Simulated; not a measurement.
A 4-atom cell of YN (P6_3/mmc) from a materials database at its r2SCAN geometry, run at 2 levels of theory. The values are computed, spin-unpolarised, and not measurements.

The PBE0 input:
```yaml
crystal:
  lattice:
    - [4.0190018205, 0.0, 0.0]
    - [-2.0095009103, 3.4805576744, 0.0]
    - [0.0, 0.0, 4.9039910622]
  atoms:
    - { symbol: "Y", position: [0.3333333333, 0.6666666667, 0.75] }
    - { symbol: "Y", position: [0.6666666667, 0.3333333333, 0.25] }
    - { symbol: "N", position: [0.3333333333, 0.6666666667, 0.25] }
    - { symbol: "N", position: [0.6666666667, 0.3333333333, 0.75] }
kpoints:
  mp_grid: { grid: [6, 6, 4] }
  band_path:
    path:
      - [0.0, 0.0, 0.0]
      - [0.5, 0.0, 0.0]
      - [0.3333333333, 0.3333333333, 0.0]
      - [0.0, 0.0, 0.5]
      - [0.5, 0.0, 0.5]
      - [0.3333333333, 0.3333333333, 0.5]
    npoints: 1
hamiltonian:
  xc: pbe0
scf:
  occupations: { method: fixed }
  n_extra_bands: 5
output:
  forces: true
  stress: true
  eigenvalues: true
```

Main results, then, where recorded, the levels near the gap in eV from the Fermi energy (columns number the bands from 0), one row a point of the path (Γ, M, K, A, L, H):
```
Crystal: 4 atoms, lattice volume = 68.599 Å³
Symmetry: 24 space group operations
Space group: P63/mmc (ITA 194)
```
```
Basis set: ecut = 420 eV, 1373 PW (Γ)
k-points: 21 of 144
hybrid outer 1: dexx = +2.630e-2 eV, tail = 2.68e-5 eV
hybrid outer 2: dexx = +9.290e-7 eV, tail = 1.67e-8 eV, Δε = 1.19e-3 eV
hybrid SCF converged: 2 outer / 11 inner (+4 warm-up)
Free energy (F): -8476.374977 eV
Fermi energy:    8.782766 eV
--- Stress (GPa, compression-positive) ---
       -1.012882       0.000000       0.000000
        0.000000      -1.012882       0.000000
        0.000000       0.000000      -1.322427
  P = ⅓ Tr σ = -1.1161 GPa (-11.161 kbar)
```
```tsv
band_11	band_12	band_13	band_14	band_15	band_16	band_17	band_18
-2.419	-2.240	-2.240	-1.554	0.000	3.478	4.973	4.973
-1.810	-1.411	-1.351	-1.209	-0.680	3.840	4.402	4.647
-1.967	-1.754	-1.349	-1.349	-0.297	2.368	3.266	6.547
-2.777	-2.592	-2.592	-2.592	-2.592	5.122	5.122	7.696
-3.576	-2.096	-2.096	-1.302	-1.302	5.087	5.087	6.886
-3.446	-1.819	-1.819	-1.553	-1.553	4.083	4.083	6.973
```

The PBE0 gap is indirect, 2.37 eV (Γ to K), below the direct gap of 2.66 eV at K.

Question: In the first input these blocks are replaced (the band path and keys that only write files left aside):
```yaml
hamiltonian:
  xc: hf
```
What comes out?

Answer:
```
Basis set: ecut = 420 eV, 1373 PW (Γ)
k-points: 21 of 144
hybrid outer 1: dexx = +1.249e0 eV, tail = 4.35e-3 eV
hybrid outer 2: dexx = +3.016e-4 eV, tail = 2.89e-5 eV, Δε = 2.75e-2 eV
hybrid outer 3: dexx = +3.511e-6 eV, tail = 3.39e-7 eV, Δε = 2.46e-3 eV, ΔF = 9.25e-17 eV/Å
hybrid outer 4: dexx = +2.700e-8 eV, tail = 1.59e-8 eV, Δε = 3.23e-4 eV, ΔF = 5.55e-17 eV/Å
hybrid SCF converged: 4 outer / 21 inner (+4 warm-up)
Free energy (F): -8371.386957 eV
Fermi energy:    6.737357 eV
--- Stress (GPa, compression-positive) ---
        6.133382       0.000000       0.000000
        0.000000       6.133382       0.000000
        0.000000       0.000000       5.761379
  P = ⅓ Tr σ = 6.0094 GPa (60.094 kbar)
```
```tsv
band_11	band_12	band_13	band_14	band_15	band_16	band_17	band_18
-2.751	-2.636	-2.636	-2.054	0.000	9.189	11.677	11.677
-2.113	-1.747	-1.492	-1.403	-0.712	10.264	10.464	10.706
-2.323	-2.158	-1.582	-1.582	-0.349	8.375	9.181	13.070
-3.321	-2.963	-2.963	-2.963	-2.963	11.043	11.043	14.951
-4.212	-2.423	-2.423	-1.461	-1.461	11.204	11.204	13.831
-4.086	-2.080	-2.080	-1.757	-1.757	10.141	10.141	13.800
```
With Hartree-Fock the valence top lies at Γ and the conduction bottom at K, 8.38 eV higher; the smallest vertical gap, at K, is 8.72 eV. The mean pressure is +6.0 GPa (compression positive), so Hartree-Fock would enlarge the cell's volume. (The program warns that its thresholds are loose for a hybrid's stress.)

Totals of different functionals can't be compared.

Spin-orbit coupling is left out.

The meshes of the hybrids are coarse, so their gaps aren't converged to the digits shown.

Run times: 5 timed runs behind this (inputs of 4 atoms) took 4.8 to 88 s of wall time each (median 11 s), on 2 threads of Arm Neoverse V1. For example: PBE band structure, 4.8 s; PBE relaxation, 4.9 s; r2SCAN relaxation, 11 s; PBE0 single point, 77 s. Launch command: `dft run input.yaml --threads 2 --pin off --max-ram 2211MiB --backend cpu --events-out ev --progress --plain --runs-dir out`. Each time covers all that its run computed. The hosts were shared, and the program was a development build.
